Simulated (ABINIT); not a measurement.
WO3:

```
W O
1.0
     3.80620    0.00000    0.00000
     0.00000    3.80620    0.00000
     0.00000    0.00000    3.80620
W O
1 3
Direct
  0.00000 0.00000 0.00000
  0.50000 0.00000 0.00000
  0.00000 0.50000 0.00000
  0.00000 0.00000 0.50000
```

The cell comes from a database or a generator and needn't be the stable form of this composition.

Base run:

- Program: ABINIT 10.8.3 (patched build)
- Functional: LDA
- Potentials or basis: JTH PAW LDA v2.0
- Cutoff: 626 eV
- k mesh: 7 × 7 × 7
- Occupations: fermi-dirac, width 0.05 eV
- Spin: no spin polarisation

Its results: band gap on the k mesh 0.56 eV, indirect (least direct gap 1.55 eV).

Task: The run is repeated on the same cell with these changes: functional from LDA to TB-mBJ; cutoff from 626 eV to 762 eV; fine-grid cutoff from 1224.51 eV to 1360.57 eV. What comes out?

Result: Band gap on the k mesh 1.74 eV, indirect (least direct gap 2.75 eV).

Caveats: spin-orbit coupling is left out, which moves the levels of the heavy elements; the atomic spheres overlap; the constant c of TB-mBJ comes from the pseudo density here, which moves gaps by up to 0.3 eV between sets of potentials (some runs).

A k mesh can miss the band edges.

Wall time of the runs with 4 atoms in the input: LDA band structure, 53 s; TB-mBJ band structure, 16 min. They ran on one thread of Intel Xeon Platinum 8488C (Sapphire Rapids). Launch command: `abinit run.abi > log 2>&1`. Each time covers all that its run computed. The hosts were shared, so the times are rough.
